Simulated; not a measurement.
Input and command of a plane-wave DFT calculation:

```yaml
crystal:
  lattice:
    - [2.9300577136, 0.0, 0.0]
    - [-1.4650288568, 2.5375044146, 0.0]
    - [0.0, 0.0, 5.450317513]
  atoms:
    - { symbol: Nb, position: [0.3333333333, 0.6666666667, 0.25] }
    - { symbol: Nb, position: [0.6666666667, 0.3333333333, 0.75] }
    - { symbol: "N", position: [0.0, 0.0, 0.0] }
    - { symbol: "N", position: [0.0, 0.0, 0.5] }
basis:
  ecutwfc: 420
kpoints:
  mp_grid: { grid: [18, 18, 8] }
hamiltonian:
  xc: pbesol
scf:
  occupations: { method: fermi_dirac, width: 0.15 }
output:
  forces: true
  stress: true
  eigenvalues: true
relax:
  adjacent_minimum: "off"
  f_tol: 0.001
  max_steps: 60
  cell: { stress_tol: 0.02, p_target: 22.0 }
```

```bash
dft run input.yaml --threads 1 --pin off --max-ram 3072MiB --backend cpu --events-out ev --progress --plain --runs-dir out
```

Processor: AMD EPYC 9R45 96-Core Processor (Zen 5), 1 thread, on a host shared with other jobs.

**Question.** Estimate time, memory and problem size.

**Answer.** About 25 s on 1 thread of AMD EPYC 9R45 96-Core Processor (Zen 5), with other jobs on the host, peak memory 0.47 GiB. It solves 23 bands at 185 k points (the mesh reduced by the symmetry that the task leaves, which can be less than the crystal's) with about 775 plane waves (on the last cell), in 36 SCF iterations over 8 ionic steps.
